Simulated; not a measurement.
# MgO: the cell at several levels of theory

How does the equilibrium cell of the known phase of MgO (Fm-3m) with 2 atoms a cell depend on the functional? It is relaxed with PBE, r2SCAN, PBEsol, LDA and HSE06.

The COD entry's cell or inner coordinates are ideal or old and differ from later refinements, so a difference from it is no clean test against experiment.

The runs shown are made with an electronic-structure code. PAW datasets, plane waves, zero pressure. Spin-unpolarised throughout; all numbers are computed.

**1. Starting point**

Space group Fm-3m (No. 225), cubic; conventional cell a = 4.217 Å, 9.37 Å³ an atom. Near Mg stand 6 O at 2.11 Å; near O stand 6 Mg at 2.11 Å.

The structure in full:

```cif
data_structure
_symmetry_space_group_name_H-M 'Fm-3m'
_symmetry_Int_Tables_number 225
_cell_length_a 4.2170
_cell_length_b 4.2170
_cell_length_c 4.2170
_cell_angle_alpha 90.000
_cell_angle_beta 90.000
_cell_angle_gamma 90.000
_cell_volume 74.99
loop_
_atom_site_label
_atom_site_type_symbol
_atom_site_symmetry_multiplicity
_atom_site_Wyckoff_symbol
_atom_site_fract_x
_atom_site_fract_y
_atom_site_fract_z
_atom_site_occupancy
Mg1 Mg 4 a 0.00000 0.00000 0.00000 1
O1 O 4 b 0.50000 0.00000 0.00000 1
```

**2. Relaxing with PBE**

File input.yaml:

```yaml
crystal:
  lattice:
    - [0.0, 2.1085, 2.1085]
    - [2.1085, 0.0, 2.1085]
    - [2.1085, 2.1085, 0.0]
  atoms:
    - { symbol: Mg, position: [0.0, 0.0, 0.0] }
    - { symbol: O, position: [0.5, 0.5, 0.5] }
kpoints:
  mp_grid: { grid: [10, 10, 10] }
hamiltonian:
  xc: pbe
scf:
  occupations: { method: fermi_dirac, width: 0.02 }
relax:
  f_tol: 0.005
  cell: {}
```

Launch:

```bash
dft run input.yaml --threads 2 --pin off --max-ram 2211MiB --backend cpu --events-out ev --progress --plain --runs-dir out
```

After this run come: Relaxation with r2SCAN; Relaxation with PBEsol; Relaxation with LDA; Relaxing with HSE06.

Before running it: what results should come out? Wanted: for each run, a; volume; space group; SCF geometries.

The runs gave:

```
 level  a (Å)  volume (Å³/atom)  space group  SCF geometries
   PBE  4.254             9.621        Fm-3m               7
r2SCAN  4.204             9.290        Fm-3m               5
PBEsol  4.214             9.355        Fm-3m               7
   LDA  4.159             8.994        Fm-3m               7
 HSE06  4.201             9.271        Fm-3m               4
```

The first relaxation changed the volume by +2.6 % from the start. LDA gives the smallest cell and PBE the largest; they differ by 7.0 % in volume, a mean of 2.3 % in length. A measured a is 4.212 Å (quoted in “Infrared Optical Properties of Ferropericlase (Mg1-xFexO): Experiment and Theory”, 2007, arxiv:0704.2267); the misses are PBE +1.0 %, r2SCAN -0.2 %, PBEsol +0.1 %, LDA -1.3 %, HSE06 -0.2 %. 4 values of this kind are on record (4.2118 to 4.21322 Å); this one was drawn at random. The calculation is for a static lattice, without the thermal expansion and zero-point motion that a deposited cell holds. The meshes differ: PBE 10×10×10, r2SCAN 10×10×10, PBEsol 10×10×10, LDA 10×10×10, HSE06 6×6×6.

**Sources of the measured values.**

From “Infrared Optical Properties of Ferropericlase (Mg1-xFexO): Experiment and Theory”, 2007, arxiv:0704.2267, for a bulk crystal of MgO: lattice constant a 4.212 Å.

Wall-clock times with 2 atoms in the input: LDA relaxation, 3 s; PBEsol relaxation, 3.2 s; PBE relaxation, 3.4 s; r2SCAN relaxation, 4.7 s; HSE06 relaxation, 14 s. They ran on 2 threads of Arm Neoverse V1. This isn't a like-for-like benchmark. The hosts were shared with other jobs. The program was a development build.
